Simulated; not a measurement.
LaP: what relativity and spin–orbit coupling change

```xyz
2
Lattice="0.0000 3.0125 3.0125 3.0125 0.0000 3.0125 3.0125 3.0125 0.0000" Properties=species:S:1:pos:R:3 pbc="T T T"
La    0.0000    0.0000    0.0000
P     3.0125    3.0125    3.0125
```

Atom numbers follow the list: La1, P2.

The cell is COD entry 1538844, as deposited and not checked against the literature; nothing was relaxed.

One fixed cell is solved with PBE by full-potential LAPW under different relativistic treatments. Pressure is positive in compression.

The runs use a Γ-centred 10×10×10 k mesh, Fermi–Dirac smearing of 0.03 eV, basis error target 1 meV/atom, no spin polarisation.

Gaps under 0.4 eV may close at points that the mesh misses.

```csv
setting,P (GPa),gap on the k mesh (eV)
scalar-relativistic,1.05,none
non-relativistic,2.41,?
with spin–orbit coupling,?,none
"scalar-relativistic, inner shells corrected to Dirac",1.07,none
```

Q: Give the missing entry: row "with spin–orbit coupling", column "P (GPa)".

A: 1.01.

Q: Give the missing entry: row "non-relativistic", column "gap on the k mesh (eV)".

A: 0.17.

Run times: 4 timed runs behind this (inputs of 2 atoms) took 8.2 to 67 s of wall time each, on one thread of Arm Neoverse V1 or Intel Xeon Platinum 8259CL (Skylake/Cascade Lake). The hosts were shared with other jobs. The program was a development build.
